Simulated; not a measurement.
# ZrC (Fm-3m): further runs, part 2 of 2

The steps go on from the part before.

**4. Elastic constants, PBEsol**

input.yaml

```yaml
crystal:
  lattice:
    - [0.0, 2.365, 2.365]
    - [2.365, 0.0, 2.365]
    - [2.365, 2.365, 0.0]
  atoms:
    - { symbol: Zr, position: [0.5, 0.5, 0.5] }
    - { symbol: C, position: [0.0, 0.0, 0.0] }
kpoints:
  mp_grid: { grid: [7, 7, 7] }
scf:
  occupations: { method: fermi_dirac, width: 0.05 }
hamiltonian:
  xc: pbesol
  pseudopotentials: { kind: all_electron, lapw: { basis_error: 0.001 } }
output:
  forces: true
  stress: true
elastic:
  mode: clamped_ion
  stencil: two_point
```

Potentials or basis: all-electron LAPW, scalar-relativistic.

Command:

```console
dft run input.yaml --threads 1 --pin off --max-ram 3072MiB --backend cpu --events-out ev --progress --plain --runs-dir out
```

Standard output:

```text
Warning: RAYON_NUM_THREADS=1 ignored (pool sized by the plan → 1); use --threads N
LAPW: plane waves up to 8.388 Å⁻¹, error target 1.0e-3 eV per atom; small_component_spin mean_spin; C in spheres of 1.020 Å, 6 of its electrons in bands, Dirac shells []; Zr in spheres of 1.274 Å, 30 of its electrons in bands, Dirac shells [] (how accurate: hamiltonian.pseudopotentials.lapw.basis_error, Limitations)
Engine: dft, x86_64-unknown-linux-gnu
Pseudopotentials: kind: all_electron
Pseudopotential: Zr, LAPW, valence charge 30, lapw/all_electron/scalar/gaussian/Zr, Koelling and Harmon's equation, gaussian nucleus
Pseudopotential: C, LAPW, valence charge 6, lapw/all_electron/scalar/gaussian/C, Koelling and Harmon's equation, gaussian nucleus
Functional definition: PBEsol
  exchange = pbesol_x
  correlation = pbesol_c
Crystal: 2 atoms, lattice volume = 26.456 Å³
Basis set: ecut = 268.07021752895866 eV, 259 PW (Γ), exchange–correlation at level 2
Bands: 22, of which v1, the nominal top of the filled ones, is band 18 counted from 1 (17 counted from 0)
Symmetry: 48 space group operations
Space group: Fm-3m (ITA 225), of the structure as read, at distance tolerance 3.0e-5 Å
k-points: 20 of 343
Non-local potential: Zr, projectors of the file, none
Non-local potential: C, projectors of the file, none
Initial density: superposition of atomic densities (chi_scale 0.1, normalization cell, long waves kept (reshape's long-wave potential 0.00 eV rms))
Initial wavefunctions: plane waves of lowest kinetic energy (no species holds an atomic orbital)
Functional: x = pbesol(κ = 0.804, μ = 0.12345679012345678), c = pbesol(β = 0.046)
iter 1 solved again at ethr=1.52e-2 eV; its pass at ethr=1.00e-1 eV (dr2=5.47e0 eV) is discarded
SCF iter   1: F=—  HF=-98908.123558 eV  |F-HF|=—  |Δ(HF+E_count)|=         —  Δρ=1.18e-1  dr2=5.46e0  ethr=1.52e-2  ⟨swp⟩=2.0  Hψ=2853  notcnv=0
preconditioner: auto → none  [insulator: Δε(μ)=0.474 eV  Ē_g=18.164 eV  σ=0.050 eV  W_gap=0.76  n_scr=14 (ndim 8)  ℏωp=27.0 eV  f_vac=0.000  D(μ)=0.29/eV (n_scr^D=0)  ε∞_Penn≈3.2]
[... 89 lines left out ...]
--- Forces (eV/Å), atoms counted from 1 ---
  atom   1  Zr    -0.00000000    -0.00000000     0.00000000
  atom   2  C      0.00000000    -0.00000000     0.00000000
  max |Σ_I F_I| component: 3.29e-31 eV/Å
--- Stress (GPa, compression-positive) ---
       -8.450932      -0.000000       0.000000
       -0.000000      -8.450932       0.000000
        0.000000       0.000000      -8.450932
  P = ⅓ Tr σ = -8.4509 GPa (-84.509 kbar)
--- Band table (eV; the first three rows and the last of 20) ---
  k-point 0: bands = ["-381.3971", "-294.5256", "-294.5256", "-294.5256", "-247.3068", "-151.9624", "-151.9624", "-151.9624", "-151.9488", "-151.9488", "-31.9955", "-9.7480", "-9.7480", "-9.7480", "4.8346", "17.0015", "17.0015", "17.0015", "17.1008", "17.1008", "17.1008", "18.8000"]
  k-point 1: bands = ["-381.3971", "-294.5256", "-294.5256", "-294.5256", "-247.3068", "-151.9624", "-151.9624", "-151.9624", "-151.9488", "-151.9488", "-31.9779", "-9.9103", "-9.7625", "-9.7625", "5.2760", "15.0169", "15.4658", "15.4658", "17.7034", "17.7034", "18.1651", "20.6604"]
  k-point 2: bands = ["-381.3971", "-294.5256", "-294.5256", "-294.5256", "-247.3068", "-151.9624", "-151.9624", "-151.9624", "-151.9488", "-151.9488", "-31.9379", "-10.2576", "-9.7948", "-9.7948", "6.3913", "12.8030", "14.0276", "14.0276", "18.8952", "18.8952", "19.0346", "23.3876"]
  k-point 19: bands = ["-381.3971", "-294.5256", "-294.5256", "-294.5256", "-247.3068", "-151.9624", "-151.9624", "-151.9624", "-151.9488", "-151.9488", "-31.8719", "-10.2644", "-10.2352", "-9.9866", "6.7669", "12.9772", "13.7064", "13.9952", "18.6427", "19.8528", "21.5170", "23.0909"]
--- Elastic constants: 2 strain directions × 2 members + reference (group order 48) ---
  dense FFT box of the reference and of every strained cell: 18×18×18
  strains applied: 11, 23; error gains: componentwise 1.00 (the most a stress slope's error grows in a printed constant), spectral 1.73 (1 for all six strains in a standard setting)
  C = ∂σ_k/∂η_j (tension-positive GPa; Voigt order 11 22 33 23 13 12):
       400.859    100.766    100.766     -0.000      0.000     -0.000
       100.766    400.859    100.766     -0.000     -0.000      0.000
       100.766    100.766    400.859      0.000     -0.000     -0.000
         0.000      0.000      0.000    144.177     -0.000      0.000
        -0.000     -0.000      0.000     -0.000    144.177     -0.000
         0.000     -0.000      0.000     -0.000     -0.000    144.177
  reference stress σ⁰ (GPa):      8.451      8.451      8.451      0.000     -0.000      0.000
  no Pulay correction (none for the plane-wave cutoff is built on LAPW): the batch's stresses and constants are at fixed plane waves
  C* (energy form; C + prestress term) asymmetry max|C*_kj − C*_jk| = 7.105e-14 GPa — a small one proves nothing (zero by symmetry where the batch's group is 432, −43m or m−3m); a large one is finite-difference/SCF noise where every solve meets its electron count
  moduli (Voigt/Reuss/Hill, GPa): K = 200.80/200.80/200.80   G = 146.52/146.47/146.50   E = 353.52   ν = 0.207
  mechanically stable: yes (min eigenvalue of sym C = 144.18 GPa)
  where every solve meets its electron count the energy-path curvature estimates C_jj along a normal strain and C_jj − ¼(σ⁰_aa + σ⁰_bb) along a shear (ab), closely only under elastic.basis: deformed
  strain η (Voigt 11):  stress-route row diagonal C_11 = 400.86 GPa, energy-path curvature d²(F+E_count)/dδ²/Ω₀ = 400.81 GPa
         δ    σ_11 (GPa)             F (eV)   n_scf  n_hpsi   n_pw
    -2.000e-3       7.6378      -98906.3651948      10   33896    279
     2.000e-3       9.2413      -98906.3596154      10   34004    279
  strain η (Voigt 23):  stress-route row diagonal C_44 = 144.18 GPa, energy-path curvature d²(F+E_count)/dδ²/Ω₀ = 139.94 GPa
         δ    σ_23 (GPa)             F (eV)   n_scf  n_hpsi   n_pw
    -2.000e-3      -0.2884      -98906.3624913       7   42579    279
     2.000e-3       0.2884      -98906.3624913       7   42702    279
```

elastic_members.tsv:

```text
# convention: tension-positive GPa; Voigt order 11 22 33 23 13 12; engineering shear strains; stresses and constants hold the Pulay correction, whose part of sigma0, of c and of each member's stress the lines and columns named pulay_correction_..._gpa give (of c_energy it is that of c and, on the columns of strains 1 to 3, that of sigma0; of a layer's constants it is that of c in the plane, times a tenth of its plane spacing in ang); where a line pulay_correction_withheld stands none holds it
[... 14 lines left out ...]
3	2.0000000000e-3	8.4504795968e0	8.4506244554e0	8.4506244554e0	2.8835303044e-1	3.8910667875e-15	-6.1145335233e-15	-9.8906362491e4	-9.8906360597e4	7	42702	279	nan	nan	0.0000000000e0	nan	nan	nan	nan	nan	nan	nan	0.0000000000e0
```

It took 10 s on 1 thread of AMD EPYC 9R45 (Zen 5), shared host; peak memory 0.37 GiB.

Results:

- Free energy: -98906.3625 eV
- Pressure: -8.5 GPa
- Band gap on the k mesh: none (metal or under the smearing width)
- Clamped-ion elastic constants C11, C12, C44: 401, 101, 144 GPa
- Voigt bulk modulus: 201 GPa

Elastic tensor in Voigt notation (GPa, ions clamped, in the Cartesian axes of the cell as first typed):
```
401 101 101   0   0   0
101 401 101   0   0   0
101 101 401   0   0   0
  0   0   0 144   0   0
  0   0   0   0 144   0
  0   0   0   0   0 144
```

Caveat: the k mesh is thin for a metal, which can move the energy by tens of meV per atom; a metal's response needs a denser mesh; the cell is more than 3 GPa from zero pressure, which shifts response properties; elastic constants of metals need much finer meshes, so these are rough.

**5. Overview**

```tsv
task	level	k mesh	cutoff (eV)	gap on the mesh (eV)	pressure (GPa)
phonons	PBE	7 × 7 × 7	268	none	-
band structure	r2SCAN	10 × 10 × 10	254	-	-2.6
elastic constants	PBEsol	7 × 7 × 7	268	none	-8.5
```

Alike in all rows: potentials or basis all-electron LAPW, scalar-relativistic; no spin polarisation; cell as given; smearing fermi-dirac 0.05 eV; basis error allowed 0.001 eV/atom.

Caveats: the k mesh is thin for a metal, which can move the energy by tens of meV per atom (some runs); a metal's response needs a denser mesh (some runs); the cell is more than 3 GPa from zero pressure, which shifts response properties (some runs); elastic constants of metals need much finer meshes, so these are rough (some runs).

Compare energies only between runs with the same functional and basis.
